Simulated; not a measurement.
Runs of the program on Co3Mo. Symmetry: Pm-3m, No. 221, cubic system. Conventional cell: a = 3.563 Å, b = 3.563 Å, c = 3.563 Å, α = 90.00°, β = 90.00°, γ = 90.00°. Mo (site symmetry m-3m) has 12 Co at 2.52 Å as nearest neighbours. Co (site symmetry 4/mmm) is surrounded by 4 Mo at 2.52 Å and 8 Co at 2.52 Å. The cell comes from a database or a generator and needn't be the stable form of this composition.

```csv
spin,fixed moment (μB),pressure (GPa),moment (μB)
"collinear, ferromagnetic start",1.8,-2.4,1.80
"collinear, ferromagnetic start",7.0,(b),7.00
"collinear, ferromagnetic start",10.5,50.7,10.50
"collinear, program default start",0.0,-5.1,0.00
"collinear, ferromagnetic start",8.8,35.3,8.80
"collinear, ferromagnetic start",14.0,97.2,14.00
"collinear, ferromagnetic start",3.5,3.5,3.50
"collinear, ferromagnetic start",5.2,(a),5.20
```

Alike in all rows: task single point; level PBEsol; potentials or basis built-in PAW; cell as given; k mesh 6 × 6 × 6; cutoff (eV) 420; smearing fermi-dirac 0.05 eV.

Fill in the values left out.

(a) 11.5; (b) 22.8.

Caveats: the total moment is fixed, so each spin has its own Fermi level; the PAW data sets come from PBE, with cores solved anew for the run's functional, which leaves a small shift of forces and pressure; the thresholds are loose for stress; the pressure on the cell as given is tens of GPa (some runs).

Time and hardware: 8 timed runs behind this (PBEsol single point; inputs of 4 atoms) took 1.6 to 3.8 s of wall time each (median 3 s), on 2 threads of Arm Neoverse V1. Launch command: `dft run input.yaml --threads 2 --pin off --max-ram 5632MiB --backend cpu --events-out ev --progress --plain --runs-dir out`. The hosts were shared, so the times are rough. The program was a development build.
